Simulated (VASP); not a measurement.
LiBr, 2 atoms in the cell. The structure is cubic, space group Fm-3m (No. 225). Conventional cell: a = 5.501 Å, b = 5.501 Å, c = 5.501 Å, α = 90.00°, β = 90.00°, γ = 90.00°. Br (site symmetry m-3m) is surrounded by 6 Li at 2.75 Å. Around Li (site symmetry m-3m) lie 6 Br at 2.75 Å. 

| Item | Value |
| --- | --- |
| Program | VASP 6.6.1 |
| Task | single point |
| Functional | LDA |
| Potentials or basis | VASP PAW LDA potentials, release 64 (Br, Li_sv) |
| Cutoff | 520 eV |
| k mesh | 8 × 8 × 8 |
| Occupations | gaussian, width 0.05 eV |
| Spin | collinear spin, ferromagnetic start |
| Starting moments | [0.5, 0.0] μB |
| Further INCAR settings | ALGO = Fast; EDIFF = 1.00e-06 |

Potentials or basis: VASP PAW LDA potentials, release 64 (Br, Li_sv).

The run is started by

```bash
$ python run.py
```

Hardware: 1 thread of Intel(R) Xeon(R) Platinum 8559C (Emerald Rapids), on a shared host.

Task: Estimate the wall time of this run.

Result: It took 21 s on 1 thread of Intel(R) Xeon(R) Platinum 8559C (Emerald Rapids) (shared host), peak memory 0.15 GiB. Counts: scf iterations 15, k points 29.
